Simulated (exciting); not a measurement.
AgI: equation of state with PBE

Crystal: AgI.

```xyz
2
Lattice="0.0000 3.0845 3.0845 3.0845 0.0000 3.0845 3.0845 3.0845 0.0000" Properties=species:S:1:pos:R:3 pbc="T T T"
I     3.0845    3.0845    3.0845
Ag    0.0000    0.0000    0.0000
```

Measurements of this composition are mostly on another form, of space group No. 229.

| Property | Result |
| --- | --- |
| Program | exciting sodium |
| Task | equation of state |
| Functional | PBE |
| Potentials or basis | all-electron LAPW+lo, shipped species files, valence relativity iora* |
| rgkmax | 9 |
| k mesh | 8 × 8 × 8 |
| Occupations | fermi-dirac, width 0.05 eV |
| Spin | no spin polarisation |
| gmaxvr (cutoff of density and potential) | 14 1/bohr |
| lmaxapw (and lmaxmat) | 10 |
| lmaxvr | 8 |
| nempty | 14 |
| Valence relativity | iora* |
| Muffin-tin radii | I 2.3, Ag 2.3 bohr |

The equilibrium volume is 29.23 Å³/atom. The bulk modulus is 35 GPa and the pressure derivative of the bulk modulus is 4.4 (rough: it moves with the points fitted).

Energy against volume, from the lowest point:
| volume (Å³/atom) | energy (meV/atom) |
| --- | --- |
| 27.586 | 11.16 |
| 28.173 | 4.62 |
| 28.759 | 0.91 |
| 29.346 | 0.00 |
| 29.933 | 1.82 |
| 30.520 | 5.87 |
| 31.107 | 11.65 |

The run has no spin-orbit coupling, so splittings on I are missing.
